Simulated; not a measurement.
Crystal: EuBrO.

```
Eu Br O
1.0
     3.92400    0.00000    0.00000
     0.00000    3.92400    0.00000
     0.00000    0.00000    8.01500
Eu Br O
2 2 2
Direct
  0.50000 0.00000 0.85500
  0.00000 0.50000 0.14500
  0.50000 0.00000 0.34000
  0.00000 0.50000 0.66000
  0.50000 0.50000 0.00000
  0.00000 0.00000 0.00000
```

```yaml
Program: an electronic-structure code
Task: single point
Functional: PBE
Potentials_or_basis: built-in PAW
Cutoff: "420 eV (not typed: the program's choice for these potentials)"
k_mesh: 7 × 7 × 4
Occupations: fermi-dirac, width 0.05 eV
Spin: collinear spin, ferromagnetic start
Starting_moments: "[7.0, 7.0, 0.0, 0.0, 0.0, 0.0] μB"
```

On this cell: pressure 3.2 GPa; largest force 0.379 eV/Å; net moment 12.00 μB per cell; site moments Eu +6.01; Br -0.05; O -0.20 μB; band gap on the k mesh none (metal or under the smearing width).

The same run follows on a disturbed copy (atoms moved at random, drawn with an rms of 0.05 Å):

```xyz
6
Lattice="3.9240 0.0000 0.0000 0.0000 3.9240 0.0000 0.0000 0.0000 8.0150" Properties=species:S:1:pos:R:3 pbc="T T T"
Eu    1.9677    0.0515    6.8279
Eu   -0.0100    2.0018    1.1804
Br    1.9316   -0.0096    2.7245
Br    0.0234    1.9385    5.3395
O     2.0313    1.9618   -0.0381
O    -0.0609   -0.0058   -0.0400
```

**Question.** What does the disturbed cell give?

**Answer.** The energy (extrapolated to zero smearing) moves by +15.0 meV/atom; pressure 3.2 GPa; largest force 0.933 eV/Å; net moment 12.00 μB per cell; site moments Eu +5.96, +6.02; Br -0.05; O -0.21 μB; band gap on the k mesh none (metal or under the smearing width).

Forces on the atoms (eV/Å):
```
Eu  -0.198 -0.330 -0.315
Eu   0.168 -0.218 -0.131
Br   0.049  0.034  0.156
Br  -0.035  0.084 -0.493
O   -0.792  0.229  0.360
O    0.807  0.199  0.424
```

Stress tensor (GPa, compression positive):
```
 2.99 -0.01  0.65
-0.01  2.97  0.04
 0.65  0.04  3.61
```

Caveats: spin-orbit coupling is left out, which moves the levels of the heavy elements; without U or exact exchange the f levels are misplaced, which can close gaps and shift moments and volumes.

Run times: of two timed runs behind this (PBE single point; inputs of 6 atoms), the shorter took 15 s of wall time and the longer 2.6 min, on 2 threads of AMD EPYC 7B13 (Zen 3). Launch command: `dft run input.yaml --threads 2 --pin off --max-ram 5120MiB --backend cpu --events-out ev --progress --plain --runs-dir out`. The hosts were shared with other jobs. The program was a development build.
